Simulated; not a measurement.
The system is CuO.

```
Cu O
1.0
     2.34185   -1.71130    0.00000
    -1.49182   -1.71130   -5.05787
     2.34185    5.13390    0.00000
Cu O
4 4
Direct
  0.32133 0.95658 0.29054
  0.67867 0.04342 0.70946
  0.32256 0.52186 0.68365
  0.67744 0.47814 0.31635
  0.41767 0.70732 0.00990
  0.41393 0.79268 0.65850
  0.22494 0.34817 0.07342
  0.94346 0.15183 0.25818
```

Base run:

* Program: an electronic-structure code
* Functional: PBE
* Potentials or basis: built-in PAW
* Cutoff: 500 eV
* Density cutoff: 2000 eV
* k mesh: 9 × 5 × 5
* Occupations: fermi-dirac, width 0.05 eV
* Spin: no spin polarisation

Its results: band gap on the k mesh none (metal or under the smearing width); pressure 55.8 GPa; largest force 16.290 eV/Å.

The run is repeated on the same cell with these changes: functional from PBE to LDA; cutoff from 500 eV to 420 eV (not typed: the program's choice for these potentials). What comes out?

Band gap on the k mesh none (metal or under the smearing width); pressure 39.5 GPa; largest force 14.900 eV/Å.

LDA binds more tightly than PBE, so the same cell stands under less pressure.

Caveats: the pressure on the cell as given is tens of GPa; the run has no spin polarisation; semilocal functionals often make such compounds metallic where correlation or magnetic order opens a gap, which also shifts bond lengths; forces of over 1 eV/Å show positions far from the minimum, so gaps and moduli don't describe the material at rest; the PAW data sets come from PBE, with cores solved anew for the run's functional, which leaves a small shift of forces and pressure (some runs).

Wall times with 8 atoms in the input: PBE single point, 25 s; LDA band structure, 32 s. They ran on 4 threads of AMD EPYC 7R43 (Zen 3). Launch command: `dft run input.yaml --threads 4 --pin off --max-ram 11264MiB --backend cpu --events-out ev --progress --plain --runs-dir out`. This isn't a like-for-like benchmark. The hosts were shared, and the program was a development build.
